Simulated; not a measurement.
Input for the program (plane-wave DFT, PAW):

```yaml
crystal:
  lattice:
    - [3.1983283594, 0.0, 0.0]
    - [-1.5991641797, 2.7698336089, 0.0]
    - [0.0, 0.0, 10.5122755007]
  atoms:
    - { symbol: In, position: [0.0, 0.0, 0.9975082352] }
    - { symbol: Ga, position: [0.6666666667, 0.3333333333, 0.2597585223] }
    - { symbol: Ga, position: [0.6666666667, 0.3333333333, 0.7376129128] }
    - { symbol: Ga, position: [0.0, 0.0, 0.4985221684] }
    - { symbol: "N", position: [0.6666666667, 0.3333333333, 0.0805066426] }
    - { symbol: "N", position: [0.6666666667, 0.3333333333, 0.5559935267] }
    - { symbol: "N", position: [0.0, 0.0, 0.3169576422] }
    - { symbol: "N", position: [0.0, 0.0, 0.7949413499] }
basis:
  ecutwfc: 500
kpoints:
  mp_grid: { grid: [12, 12, 4] }
hamiltonian:
  xc: r2scan
scf:
  occupations: { method: gaussian, width: 0.02 }
output:
  forces: true
  stress: true
  eigenvalues: true
relax:
  adjacent_minimum: "off"
  f_tol: 0.01
  max_steps: 30
  cell: { stress_tol: 0.1, fix: [volume] }
```

Launched with
```bash
dft run input.yaml --threads 2 --pin off --max-ram 5120MiB --backend cpu --events-out ev --progress --plain --runs-dir out
```

These are results of DFT r2SCAN, scalar-relativistic, plane waves, PAW, not measurements.

Abridged output:

```
Pseudopotentials: kind: paw
Pseudopotential: In, paw, valence charge 13, recommended cutoff 500 eV (meta_gga)
Pseudopotential: Ga, paw, valence charge 13, recommended cutoff 500 eV (meta_gga)
Pseudopotential: N, paw, valence charge 5, recommended cutoff 500 eV (meta_gga)
Functional definition: r2SCAN
Crystal: 8 atoms, lattice volume = 93.127 Å³
Basis set: ecut = 500 eV, 2361 PW (Γ), exchange–correlation on 96×96×320 points (64 copies of the dense FFT grid, shifted against one another)
Bands: 44, of which v1, the nominal top of the filled ones, is band 36 counted from 1 (35 counted from 0)
Symmetry: 6 space group operations
Space group: P3m1 (ITA 156), of the structure as read, at distance tolerance 4.5e-5 Å
k-points: 69 of 576 (time reversal used)
Initial density: superposition of atomic densities (neutral atoms: chi_scale 0, normalization atom), corrected by the library's trained network
Initial wavefunctions: pseudopotential atomic-orbital guess
Functional: x = r2scan, c = r2scan; τ floored in thin density (d = 2e-4 eV/Å³)
SCF iter   1: F=—  HF=-18525.122819 eV  |F-HF|=—  |Δ(HF+E_count)|=         —  Δρ=1.21e-2  dr2=6.44e-2  dr2_τ=4.32e-1  ethr=1.77e-3  ⟨swp⟩=6.6  Hψ=11706  notcnv=0  defer=1
SCF iter   2: F=—  HF=-18525.261350 eV  |F-HF|=—  |Δ(HF+E_count)|=   1.39e-1  Δρ=5.91e-3  dr2=2.15e-2  dr2_τ=7.32e-4  ethr=8.95e-5  ⟨swp⟩=3.0  Hψ=6692  notcnv=0  defer=242
SCF iter   3: F=—  HF=-18525.259683 eV  |F-HF|=—  |Δ(HF+E_count)|=   1.67e-3  Δρ=3.48e-3  dr2=5.26e-3  dr2_τ=2.16e-4  ethr=2.99e-5  ⟨swp⟩=2.8  Hψ=5126  notcnv=0  defer=242
SCF iter   4: F=—  HF=-18525.259665 eV  |F-HF|=—  |Δ(HF+E_count)|=   1.80e-5  Δρ=3.62e-4  dr2=8.41e-5  dr2_τ=2.29e-5  ethr=7.30e-6  ⟨swp⟩=3.0  Hψ=5559  notcnv=0  defer=242
SCF iter   5: F=—  HF=-18525.259716 eV  |F-HF|=—  |Δ(HF+E_count)|=   5.06e-5  Δρ=1.51e-4  dr2=1.62e-5  dr2_τ=2.34e-6  ethr=1.17e-7  ⟨swp⟩=2.0  Hψ=5167  notcnv=0  defer=242
SCF iter   6: F=—  HF=-18525.259723 eV  |F-HF|=—  |Δ(HF+E_count)|=   6.80e-6  Δρ=6.51e-5  dr2=3.61e-6  dr2_τ=5.52e-7  ethr=2.25e-8  ⟨swp⟩=2.0  Hψ=5245  notcnv=0  defer=242
SCF iter   7: F=—  HF=-18525.259723 eV  |F-HF|=—  |Δ(HF+E_count)|=   2.32e-8  Δρ=1.22e-5  dr2=1.21e-7  dr2_τ=1.36e-8  ethr=5.01e-9  ⟨swp⟩=2.0  Hψ=5171  notcnv=0  defer=242
SCF iter   8: F=-18525.259723 eV  HF=-18525.259723 eV  |F-HF|=1.35e-8  |Δ(HF+E_count)|=   6.23e-8  Δρ=5.54e-6  dr2=2.80e-8  dr2_τ=3.92e-9  ethr=1.39e-10  ⟨swp⟩=10.1  Hψ=13071  notcnv=0
SCF 1 converged in 8 iterations: F = -18525.259723 eV  dr2 = 2.80e-8
relax step   1: F+E_penalty+E_count = -18525.25972269 eV  Δ(F+E_penalty+E_count) = +0.000e0 eV  max|allowed force component| = 1.837e-1 eV/Å  Δτ_max = 0.0000 Å  P = +12.563 GPa  Ω = 93.127 Å³  fix = [volume]  reactions: volume +12.563 GPa (8 SCF iters, dr2 threshold 1.00e-7 eV, accepted)
Initial density: handed on by an earlier stage of this run
Initial wavefunctions: those handed on with the density
SCF iter   1: F=—  HF=-18525.260008 eV  |F-HF|=—  |Δ(HF+E_count)|=         —  Δρ=8.85e-4  dr2=4.82e-4  dr2_τ=1.71e-3  ethr=6.70e-7  ⟨swp⟩=2.4  Hψ=12460  notcnv=0
SCF iter   2: F=—  HF=-18525.260766 eV  |F-HF|=—  |Δ(HF+E_count)|=   7.58e-4  Δρ=3.83e-4  dr2=7.98e-5  dr2_τ=5.83e-6  ethr=6.70e-7  ⟨swp⟩=2.0  Hψ=5910  notcnv=0
SCF iter   3: F=—  HF=-18525.260764 eV  |F-HF|=—  |Δ(HF+E_count)|=   1.37e-6  Δρ=1.26e-4  dr2=1.63e-5  dr2_τ=1.03e-6  ethr=1.11e-7  ⟨swp⟩=2.3  Hψ=4363  notcnv=0
SCF iter   4: F=—  HF=-18525.260765 eV  |F-HF|=—  |Δ(HF+E_count)|=   4.71e-7  Δρ=6.31e-5  dr2=3.61e-6  dr2_τ=5.98e-7  ethr=2.27e-8  ⟨swp⟩=2.1  Hψ=3865  notcnv=0
SCF iter   5: F=-18525.260764 eV  HF=-18525.260764 eV  |F-HF|=5.45e-8  |Δ(HF+E_count)|=   4.51e-7  Δρ=1.62e-5  dr2=2.80e-7  dr2_τ=9.62e-9  ethr=1.11e-9  ⟨swp⟩=6.8  Hψ=13295  notcnv=0
SCF 2 converged in 5 iterations: F = -18525.260764 eV  dr2 = 2.80e-7
relax step   2: F+E_penalty+E_count = -18525.26076417 eV  Δ(F+E_penalty+E_count) = -1.041e-3 eV  max|allowed force component| = 1.546e-2 eV/Å  Δτ_max = 0.0070 Å  P = +12.455 GPa  Ω = 93.127 Å³  energy of the carried Pulay correction = +1.795e-15 eV  fix = [volume]  reactions: volume +12.455 GPa (5 SCF iters, dr2 threshold 8.00e-7 eV, accepted)
SCF iter   1: F=—  HF=-18525.260786 eV  |F-HF|=—  |Δ(HF+E_count)|=         —  Δρ=1.26e-4  dr2=7.12e-6  dr2_τ=3.18e-5  ethr=9.13e-9  ⟨swp⟩=2.5  Hψ=13398  notcnv=0
SCF iter   2: F=—  HF=-18525.260796 eV  |F-HF|=—  |Δ(HF+E_count)|=   1.04e-5  Δρ=6.68e-5  dr2=2.22e-6  dr2_τ=6.49e-8  ethr=9.13e-9  ⟨swp⟩=2.0  Hψ=5520  notcnv=0
SCF iter   3: F=—  HF=-18525.260796 eV  |F-HF|=—  |Δ(HF+E_count)|=   2.82e-8  Δρ=1.51e-5  dr2=2.22e-7  dr2_τ=3.28e-8  ethr=3.08e-9  ⟨swp⟩=2.2  Hψ=4724  notcnv=0
SCF iter   4: F=-18525.260796 eV  HF=-18525.260796 eV  |F-HF|=4.62e-9  |Δ(HF+E_count)|=   3.00e-8  Δρ=5.91e-6  dr2=2.65e-8  dr2_τ=3.18e-9  ethr=6.37e-11  ⟨swp⟩=5.1  Hψ=11187  notcnv=0
SCF 3 converged in 4 iterations: F = -18525.260796 eV  dr2 = 2.65e-8
relax step   3: F+E_penalty+E_count = -18525.26079597 eV  Δ(F+E_penalty+E_count) = -3.180e-5 eV  max|allowed force component| = 5.255e-3 eV/Å  Δτ_max = 0.0010 Å  P = +12.442 GPa  Ω = 93.127 Å³  energy of the carried Pulay correction = +1.743e-17 eV  fix = [volume]  reactions: volume +12.442 GPa (4 SCF iters, dr2 threshold 4.59e-8 eV, accepted)
Initial wavefunctions: pseudopotential atomic-orbital guess (no wavefunctions were taken with the density)
SCF iter   1: F=—  HF=-18525.260806 eV  |F-HF|=—  |Δ(HF+E_count)|=         —  Δρ=3.79e-5  dr2=5.06e-8  dr2_τ=6.74e-9  ethr=2.40e-8  ⟨swp⟩=3.6  Hψ=20962  notcnv=0
SCF iter   2: F=—  HF=-18525.260807 eV  |F-HF|=—  |Δ(HF+E_count)|=   4.17e-7  Δρ=1.92e-5  dr2=1.37e-8  dr2_τ=1.00e-7  ethr=7.03e-11  ⟨swp⟩=2.0  Hψ=5514  notcnv=0
SCF iter   3: F=—  HF=-18525.260807 eV  |F-HF|=—  |Δ(HF+E_count)|=   6.06e-7  Δρ=4.07e-6  dr2=2.25e-9  dr2_τ=4.15e-9  ethr=1.90e-11  ⟨swp⟩=2.0  Hψ=5470  notcnv=0
SCF iter   4: F=-18525.260807 eV  HF=-18525.260807 eV  |F-HF|=1.46e-9  |Δ(HF+E_count)|=   2.50e-8  Δρ=1.06e-6  dr2=2.92e-10  dr2_τ=2.61e-10  ethr=1.00e-12  ⟨swp⟩=3.0  Hψ=12291  notcnv=0
SCF 4 converged in 4 iterations: F = -18525.260807 eV  dr2 = 2.92e-10
SCF converged after 4 iterations
Free energy (F): -18525.260807 eV
Harris-Foulkes:  -18525.260807 eV  (|F-HF|=1.46e-9)
Internal energy: -18525.260807 eV  (E = F + TS)
E sigma→0 (E₀):  -18525.260807 eV
Fermi energy:    11.446800 eV
--- Per-component energies (eV) ---
  E_band       = 4.667901
  E_kinetic    = 1125.876580
  E_local      = -7063.789599  (includes V_loc(G=0)·N_el)
  E_nonlocal   = 1846.248675
  E_hartree    = 3190.447993
  E_xc         = -628.225962
  E_vxc        = -625.175965  (∫ρ·V_xc dr)
  E_paw        = -10729.290548  (= ΣΔE_a)
  E_vpaw       = -1695.069823  (= ΣTr[D̂ρ^β])
  E_aug_tail   = -0.000044  (compensation charges beyond the density's cutoff)
  E_vtau       = 35.682061  (kinetic-family band-sum trace: ∫τ·v_τ [+ j·A + Jᵃ·Aᵃ] dr)
  E_ewald      = -6265.415979
  E_core_change = -1.111922  (= ΣΔE_core)
  E_smearing   =  0.000000  (= −TS)
--- Forces (eV/Å), atoms counted from 1 ---
  atom   1  In     0.00000000     0.00000000    -0.00197745
  atom   2  Ga     0.00000000     0.00000000    -0.00220347
  atom   3  Ga     0.00000000     0.00000000     0.00521944
  atom   4  Ga     0.00000000     0.00000000     0.00432477
  atom   5  N      0.00000000     0.00000000     0.00166582
  atom   6  N      0.00000000     0.00000000    -0.00347282
  atom   7  N      0.00000000     0.00000000    -0.00327851
  atom   8  N      0.00000000     0.00000000    -0.00025810
--- Stress (GPa, compression-positive) ---
       12.446208       0.000000       0.000000
        0.000000      12.446208       0.000000
        0.000000       0.000000      12.433382
  P = ⅓ Tr σ = 12.4419 GPa (124.419 kbar)
--- Band table (eV; the first three rows and the last of 69) ---
  k-point 0: bands = ["-6.5981", "-6.0806", "-5.8709", "-5.5440", "-3.7572", "-3.7572", "-3.6352", "-3.5878", "-3.5878", "-3.4595", "-3.4595", "-3.4218", "-3.4218", "-3.3561", "-3.3561", "-3.2219", "-3.2083", "-3.2083", "-3.1498", "-3.0241", "-3.0241", "-2.8748", "-2.8748", "-1.8389", "3.1016", "6.3060", "6.4873", "9.1098", "9.1098", "9.6216", "9.6216", "9.9697", "9.9697", "10.2813", "10.8058", "10.8058", "12.0875", "14.7100", "14.9964", "15.1889", "18.4629", "20.0310", "20.5128", "20.7842"]
  k-point 1: bands = ["-6.5767", "-6.1451", "-5.8320", "-5.5430", "-3.7573", "-3.7573", "-3.6302", "-3.5879", "-3.5879", "-3.4601", "-3.4601", "-3.4202", "-3.4202", "-3.3894", "-3.3571", "-3.3571", "-3.2084", "-3.2084", "-3.0241", "-3.0241", "-2.8748", "-2.8748", "-2.8601", "-2.0046", "3.4006", "5.2274", "7.5924", "9.1252", "9.1252", "9.5700", "9.5700", "9.7569", "10.0147", "10.0147", "10.7971", "10.7971", "12.5103", "14.3386", "15.0105", "15.3326", "18.5276", "20.2063", "20.5162", "20.7765"]
  k-point 2: bands = ["-6.5509", "-6.2026", "-5.8046", "-5.5419", "-3.7573", "-3.7573", "-3.6233", "-3.5879", "-3.5879", "-3.4606", "-3.4606", "-3.4587", "-3.4186", "-3.4186", "-3.3580", "-3.3580", "-3.2085", "-3.2085", "-3.0241", "-3.0241", "-2.8748", "-2.8748", "-2.5493", "-2.2897", "4.1064", "4.2540", "8.6676", "8.8175", "9.1428", "9.1428", "9.5233", "9.5233", "10.0530", "10.0530", "10.7879", "10.7879", "12.9783", "13.9298", "15.0107", "15.4145", "18.5922", "20.3499", "20.7689", "20.7689"]
  k-point 68: bands = ["-5.7061", "-5.6000", "-5.5430", "-5.3152", "-3.6739", "-3.5519", "-3.5503", "-3.4947", "-3.4443", "-3.3332", "-3.3312", "-3.3052", "-3.2570", "-3.2202", "-3.1440", "-3.1234", "-3.0473", "-3.0354", "-3.0203", "-2.9783", "-1.7300", "-1.6275", "-1.4876", "-0.5532", "4.1141", "4.2844", "4.5217", "4.9608", "5.3799", "5.4696", "6.9605", "7.5228", "7.8460", "8.1133", "8.2092", "8.2821", "15.9978", "16.9139", "17.3532", "17.4460", "18.4394", "18.7357", "18.8427", "19.4097"]
--- Relaxed structure (3 steps of the walk, 3 accepted, 1 SCFs on fresh bases) ---
  F+E_penalty+E_count = -18525.26080743 eV   max|allowed force component| = 5.217e-3 eV/Å   (the final SCF, on the basis selected at the relaxed cell)
  cell:  # Å, volume = 93.1265 Å³
    - [3.19628591, 0.0, 0.0]
    - [-1.59814295, 2.76806480, 0.0]
    - [0.0, 0.0, 10.52571459]
  atoms:
    - { symbol: In, position: [0.0, 0.0, 0.99682120] }
    - { symbol: Ga, position: [0.66666666, 0.33333333, 0.26003871] }
    - { symbol: Ga, position: [0.66666666, 0.33333333, 0.73751453] }
    - { symbol: Ga, position: [0.0, 0.0, 0.49858879] }
    - { symbol: N, position: [0.66666666, 0.33333333, 0.08094730] }
    - { symbol: N, position: [0.66666666, 0.33333333, 0.55600749] }
    - { symbol: N, position: [0.0, 0.0, 0.31712987] }
    - { symbol: N, position: [0.0, 0.0, 0.79475308] }
```

The relaxation met its thresholds.

The run took 55 s on 2 threads of Intel(R) Xeon(R) 6975P-C (Granite Rapids), on a shared host, peak memory 0.75 GiB.